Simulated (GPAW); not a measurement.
Write an ASE script for GPAW 26.7.0 that does the following.

* Task: single point
* Functional: PBE
* Potentials or basis: GPAW PAW data sets (gpaw-data 1.2.1)
* Cutoff: 450 eV
* Basis: pw
* k mesh: 10 × 10 × 1
* Occupations: fermi-dirac, width 0.05 eV
* Spin: no spin polarisation
* Maxiter: 150
* Dipole layer: yes

The system is Ta3W2, a slab with vacuum.

```
Ta W
1.0
     2.81563    0.00000    0.00000
    -0.96495    2.64512    0.00000
     0.00000    0.00000   24.04280
Ta W
3 2
Cartesian
  0.0000 0.0000 7.5000
  0.0000 0.0000 12.0214
  0.0000 0.0000 16.5428
  0.9253 1.3226 9.7607
  0.9253 1.3226 14.2821
```

The cell isn't the ideal one: the (0 0 1) slab of TaW, cut from the database cell, not relaxed.

The input as run:

run.py

```python
import numpy as np
from ase import Atoms
from ase.dft.bandgap import bandgap
from ase.io import write
from ase.units import Bohr
from gpaw import GPAW, PW
from gpaw.elf import elf_from_dft_calculation

atoms = Atoms(['Ta', 'W', 'Ta', 'W', 'Ta'],
              cell=[[2.8156310853, 0, 0.0],
                    [-0.9649541523, 2.6451166123, 0.0],
                    [0.0, 0.0, 24.04279682]],
              scaled_positions=[[0.0, 0.0, 0.3119437417],
                                [0.5, 0.5, 0.4059718708],
                                [0.0, 0.0, 0.5],
                                [0.5, 0.5, 0.5940281292],
                                [0.0, 0.0, 0.6880562583]],
              pbc=True)
atoms.pbc = (True, True, False)

calc = GPAW(mode=PW(450),
            xc='PBE',
            kpts={'size': (10, 10, 1), 'gamma': True},
            occupations={'name': 'fermi-dirac', 'width': 0.05},
            nbands=59,
            convergence={'density': 1e-05, 'energy': 1e-05},
            maxiter=150,
            poissonsolver={'dipolelayer': 'xy'},
            txt='gpaw.txt')
atoms.calc = calc
energy = atoms.get_potential_energy()
forces = atoms.get_forces()
calc.write('gs.gpw')
write('result.traj', atoms)
print(f'Energy: {energy:.6f} eV')
print('Forces (eV/A):')
print(forces.round(4))
print('Fermi level:', round(calc.get_fermi_level(), 4), 'eV')
print(f'Gap: {bandgap(calc)[0]:.4f} eV, direct: {bandgap(calc, direct=True)[0]:.4f} eV')

v = calc.get_electrostatic_potential().mean(axis=(0, 1))
z = np.arange(len(v)) * atoms.cell[2, 2] / len(v)
ef = calc.get_fermi_level()
np.savetxt('planar.dat', np.c_[z, v], fmt='%.4f')
below, above = np.interp([1.5, atoms.cell[2, 2] - 1.5], z, v) - ef
print(f'Work functions: bottom {below:.4f} eV, top {above:.4f} eV')
print('Dipole moment:', *calc.get_dipole_moment().round(5), 'e A')

# fields on the real-space grid
write('density.cube', atoms, data=calc.get_pseudo_density() * Bohr**3)
write('potential.cube', atoms, data=calc.get_electrostatic_potential())
write('elf.cube', atoms, data=elf_from_dft_calculation(calc).data)
```

Potentials or basis: GPAW PAW data sets (gpaw-data 1.2.1), pw.

Run with:

```console
$ OMP_NUM_THREADS=1 python run.py
```

It gave:

```yaml
Largest_force: 0.410 eV/Å
Band_gap_on_the_k_mesh: none (metal or under the smearing width)
Dipole_across_the_slab: 0.00 e·Å
Work_function_of_the_upper_face: 4.78 eV
Work_function_of_the_lower_face: 4.78 eV
```

It took 2 min on 1 thread of Arm Neoverse V2 (shared host), peak memory 0.31 GiB.
